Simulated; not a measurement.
# MnPt: the effect of functional

Crystal: MnPt.

```
Pt Mn
1.0
     2.81101    0.00000    0.00000
     0.00000    2.81101    0.00000
     0.00000    0.00000    3.63544
Pt Mn
1 1
Direct
  0.50000 0.50000 0.50000
  0.00000 0.00000 0.00000
```

The cell isn't the ideal one: volume scaled by 0.98.

Alike in all runs:

```yaml
Program: an electronic-structure code
Task: single point
Potentials_or_basis: built-in PAW
k_mesh: 9 × 9 × 7
Occupations: fermi-dirac, width 0.05 eV
Spin: collinear spin, ferromagnetic start
Starting_moments: "[0.0, 4.0] μB"
```

Problem. One run gave: pressure 8.7 GPa; moment 4.39 μB. Which functional did it use?
A. LDA
B. PBEsol
C. r2SCAN

Solution. C.

```tsv
functional	cutoff	pressure (GPa)	moment (μB)
LDA	420 eV (not typed: the program's choice for these potentials)	-8.5	3.93
PBEsol	420 eV (not typed: the program's choice for these potentials)	-1.0	4.06
r2SCAN	500 eV (not typed: the program's choice for these potentials)	8.7	4.39
```

Caveats: the PAW data sets come from PBE, with cores solved anew for the run's functional, which leaves a small shift of forces and pressure; the magnetic or orbital state may not be the lowest (some runs).

Wall-clock times with 2 atoms in the input: LDA single point, 5.8 s; PBEsol single point, 6.8 s; r2SCAN single point, 14 s. They ran on 2 threads of AMD EPYC (Zen 3). The times give a sense of scale, and aren't a controlled comparison. The hosts were shared, so the times are rough. The program was a development build.
